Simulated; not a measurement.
Field gradients of Y2Ti2O7 from run to run

Cell of run 1: a Materials Project structure (computed, not necessarily an observed phase).

Space group Fd-3m:1 (No. 227); a = 10.1018 Å.

```
site  Wyckoff  site symmetry       x       y       z
   Y      16d           .-3m  0.3750  0.3750  0.6250
  Ti      16c           .-3m  0.3750  0.3750  0.1250
  O9       8b           -43m  0.2500  0.2500  0.7500
 O11      48f           2.mm  0.7500  0.5451  0.2500
```

One atom of each set is listed; the run and its k-mesh use a cell of 22 atoms with edges of 7.14, 7.14, 7.14 Å.

All runs are DFT with the program (plane waves and PAW, scalar-relativistic unless spin–orbit coupling is named, Γ-centred meshes, Fermi–Dirac smearing where given) in this cell.

Run 1: PBE, atoms as given; 420 eV, 4×4×4 k-points, smearing 0.02 eV.
Run 2: r2SCAN, atoms as given; 500 eV, 4×4×4 k-points, smearing 0.02 eV.
Run 3: PBE with spin–orbit coupling, atoms as given; 420 eV, 4×4×4 k-points, smearing 0.02 eV.

| run | Y V_zz (η) | Ti V_zz (η) | O11 V_zz (η) |
| --- | --- | --- | --- |
| 1 | -13.00 (0.00) | 4.50 (0.00) | 1.05 (0.75) |
| 2 | ? | ? | ? |
| 3 | -13.01 (0.00) | 4.50 (0.00) | 1.05 (0.75) |

V_zz in 10²¹ V/m²; 3 of the 4 sets of like atoms are followed.

Problem. Estimate the row of run 2.

Solution. Y: -13.26 (0.00); Ti: 4.40 (0.00); O11: 1.11 (0.97). It lies nearest to run 3, from whose tensors on these sites it differs by 0.26 at most (largest principal value of the difference, on Y). Taken one at a time, the functional (r2SCAN with its higher cutoff) moves the tensors on these sites by up to 0.26 (largest principal value of the change, on Y), spin–orbit coupling by 0.01.

Time and hardware: 3 timed runs behind this (inputs of 22 atoms) needed 11 to 93 s of wall time each, on one thread of AMD EPYC 9R45 (Zen 5). Launch command: `dft run input.yaml --threads 1 --pin off --max-ram 2560MiB --backend cpu --events-out ev --progress --plain --runs-dir out`. The hosts were shared with other jobs. The program was a development build.
